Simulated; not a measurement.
ZrS2: what changed settings do

All trials start from this input:

```yaml
crystal:
  lattice:
    - [3.6913825498, 0.0, 0.0]
    - [-1.8456912749, 3.1968310632, 0.0]
    - [0.0, 0.0, 6.04107701]
  atoms:
    - { symbol: Zr, position: [0.0, 0.0, 0.0] }
    - { symbol: S, position: [0.66666667, 0.33333333, 0.76209003] }
    - { symbol: S, position: [0.33333333, 0.66666667, 0.23790997] }
basis:
  ecutwfc: 420
kpoints:
  mp_grid: { grid: [6, 6, 4] }
hamiltonian:
  xc: pbe
scf:
  occupations: { method: gaussian, width: 0.1 }
output:
  forces: true
  stress: true
  eigenvalues: true
```

Command:

```bash
dft run input.yaml --threads 1 --pin off --max-ram 1331MiB --backend cpu --events-out ev --progress --plain --runs-dir out
```

The run converges in 7 SCF iterations on 24 irreducible k-points: pressure 0.53 GPa, largest force 0.038 eV/Å, gap on the sampled k-points 1.07 eV.

The inputs are trials, many of them unsound on purpose. Their numbers show the effect of the settings and aren't properties of the material. Each trial's input is given as a difference from the reference's; energies are extrapolated to zero smearing where there is one, and pressure is positive in compression.

Trial 1:

```diff
 basis:
-  ecutwfc: 420
+  ecutwfc: 150
+  ecutrho_ratio: 2
 hamiltonian:
-  xc: pbe
+  xc: tpss
+  dispersion: d4
 scf:
+  max_iter: 95
```

The program refuses the input:

```text
Error: YAML parse error: error: line 16 column 7: hamiltonian.xc: unknown variant `tpss`, expected one of `lda`, `lda-pw`, `pw92`, `pbe`, `pbesol`, `rpbe`, `revpbe`, `blyp`, `pbe0`, `revpbe0`, `b3lyp`, `b3lyp5`, `hse06`, `wpbeh`, `hiss`, `lc_wpbe`, `cam_b3lyp`, `hf`, `r2scan` …
```

Next try, with these keys changed back:

```diff
 hamiltonian:
-  xc: tpss
+  xc: pbe
```

The run converges in 8 SCF iterations on 24 irreducible k-points: pressure -0.36 GPa (unreliable at so low a cutoff), largest force 0.223 eV/Å (unreliable too), gap on the sampled k-points 1.21 eV. It warns that the cutoff lies under the recommended one, 420 eV for these potentials.

Trial 2:

```diff
 hamiltonian:
+  hubbard: { sites: [{ species: S, l: d, u_eff: 5.0 }] }
 scf:
-  occupations: { method: gaussian, width: 0.1 }
+  occupations: { method: fixed }
+  max_iter: 73
 output:
+  dos: {}
```

The program refuses the input:

```text
Error: inconsistent input (hamiltonian.hubbard.sites[].l, hamiltonian.hubbard.sites[].shell): the file of S doesn't list 3d, and it can't be added: PBE doesn't bind the shell 3d of the free atom, whose level lies at +0.71 eV. Type an atom or ion with it (hamiltonian.pseudopotentials.projection_atoms), take another file or name another shell
```

Next try, with these keys changed back:

```diff
 hamiltonian:
-  hubbard: { sites: [{ species: S, l: d, u_eff: 5.0 }] }
```

The run converges in 6 SCF iterations on 24 irreducible k-points: the reference's energy to 0.01 meV per atom, pressure 0.53 GPa, largest force 0.038 eV/Å, gap on the sampled k-points 1.07 eV.

Trial 3 (strained):

```diff
 crystal:
   lattice:
-    - [3.6913825498, 0.0, 0.0]
-    - [-1.8456912749, 3.1968310632, 0.0]
-    - [0.0, 0.0, 6.04107701]
+    - [3.6972561503, 0.026758555, 0.0220126597]
+    - [-1.8254544867, 3.1344172529, -0.0271605509]
+    - [0.0360244896, -0.0305267597, 6.0661660401]
 basis:
-  ecutwfc: 420
+  ecutwfc: 270
 kpoints:
-  mp_grid: { grid: [6, 6, 4] }
+  mp_grid: { grid: [1, 2, 5] }
 hamiltonian:
-  xc: pbe
+  xc: pw92
+  dispersion: d3bjatm
```

The run converges in 7 SCF iterations on 6 irreducible k-points: pressure 0.19 GPa, largest force 1.923 eV/Å, gap on the sampled k-points 0.49 eV. It warns that the cutoff lies under the recommended one, 420 eV for these potentials; that the dispersion damping is borrowed from another functional.

Trial 4:

```diff
 basis:
-  ecutwfc: 420
+  ecutwfc: "23 Ry"
 scf:
-  occupations: { method: gaussian, width: 0.1 }
+  occupations: { method: methfessel_paxton, width: "0.01 Ry" }
```

The run converges in 6 SCF iterations on 24 irreducible k-points: energy 8.98 meV per atom above the reference, pressure 0.59 GPa, largest force 0.048 eV/Å, gap on the sampled k-points 1.07 eV. It warns that the cutoff lies under the recommended one, 420 eV for these potentials.

Trial 5:

```diff
 basis:
+  ecutrho_ratio: 2
 hamiltonian:
-  xc: pbe
+  xc: pw92
+  dispersion: d3bjatm
 scf:
-  occupations: { method: gaussian, width: 0.1 }
+  occupations: { method: tetrahedron }
+  n_extra_bands: 1
+  mixing: { ndim: 12 }
+  max_iter: 65
```

The run converges in 7 SCF iterations on 24 irreducible k-points: pressure -6.65 GPa, largest force 0.296 eV/Å, gap on the sampled k-points 0.95 eV. It warns that the printed bands weren't solved further after the SCF; that the density cutoff lies under the recommended one; that the dispersion damping is borrowed from another functional; that forces and stress under tetrahedra may miss the energy's slope.

Trial 6:

```diff
 basis:
-  ecutwfc: 420
+  ecutwfc: "29 Ry"
 scf:
-  occupations: { method: gaussian, width: 0.1 }
+  occupations: { method: fermi_dirac, width: "1000 K" }
+  eigensolver: { real_solve: false }
+  max_iter: 65
 output:
+  dos: { projected: true }
```

The run converges in 7 SCF iterations on 24 irreducible k-points: energy 0.35 meV per atom above the reference, pressure 0.53 GPa, largest force 0.038 eV/Å, gap on the sampled k-points 1.07 eV. It warns that the cutoff lies under the recommended one, 420 eV for these potentials.

Trial 7:

```diff
 hamiltonian:
+  hubbard:
+    sites: [{ species: Zr, l: d, u: 8.3, j: 0.87 }]
+    projectors: atomic
```

The run converges in 9 SCF iterations on 24 irreducible k-points: pressure 8.24 GPa, largest force 0.636 eV/Å, gap on the sampled k-points 2.42 eV. Under a U the state reached may not be the lowest.

Cost: 9 of the runs behind this (inputs of 2 to 3 atoms) needed 1.5 to 11 s of wall time each (median 4.4 s), on one thread (processor not recorded). Of these: PBE+D4 single point, 2.4 s; LDA+D3(BJ)+ATM single point (2 runs), 1.5 to 4.4 s each; PBE single point (4 runs), 2.5 to 7 s each; PBE+U single point, 5.4 s. This isn't a like-for-like benchmark. The program was a development build.
